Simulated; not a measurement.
# BP: the effect of functional

BP:

```
CELL_PARAMETERS angstrom
3.16692 0.00000 0.00000
-1.58346 2.74263 0.00000
0.00000 0.00000 5.25457
ATOMIC_POSITIONS crystal
P 0.33333 0.66667 0.37459
P 0.66667 0.33333 0.87459
B 0.33333 0.66667 0.00041
B 0.66667 0.33333 0.50041
```

Measurements of this composition are mostly on another form, of space group No. 216.

The cell isn't the ideal one: volume scaled by 0.98.

Alike in all runs:

* Program: an electronic-structure code
* Task: single point
* Potentials or basis: built-in PAW
* k mesh: 10 × 10 × 5
* Occupations: fermi-dirac, width 0.05 eV
* Spin: no spin polarisation

```tsv
functional	cutoff	gap on the mesh (eV)	pressure (GPa)	largest force (eV/Å)
r2SCAN	500 eV (not typed: the program's choice for these potentials)	?	?	?
LDA	420 eV (not typed: the program's choice for these potentials)	0.97	-1.4	0.01
PBEsol	420 eV (not typed: the program's choice for these potentials)	0.93	2.0	0.02
```

**Question.** What does the run with functional r2SCAN give?

**Answer.** gap on the mesh 1.24 eV; pressure 4.0 GPa; largest force 0.02 eV/Å.

Caveats: odd divisions of the mesh miss points on the zone boundary, where band edges often lie, so the gap on the mesh can be too wide; the PAW data sets come from PBE, with cores solved anew for the run's functional, which leaves a small shift of forces and pressure.

A k mesh can miss the band edges.

Wall times with 4 atoms in the input: LDA single point, 1.5 s; PBEsol single point, 1.6 s; r2SCAN single point, 3.2 s. They ran on one thread of Intel Xeon at 2.3 GHz. Launch command: `dft run input.yaml --threads 1 --pin off --max-ram 3584MiB --backend cpu --events-out ev --progress --plain --runs-dir out`. This isn't a like-for-like benchmark. The hosts were shared, so the times are rough. The program was a development build.
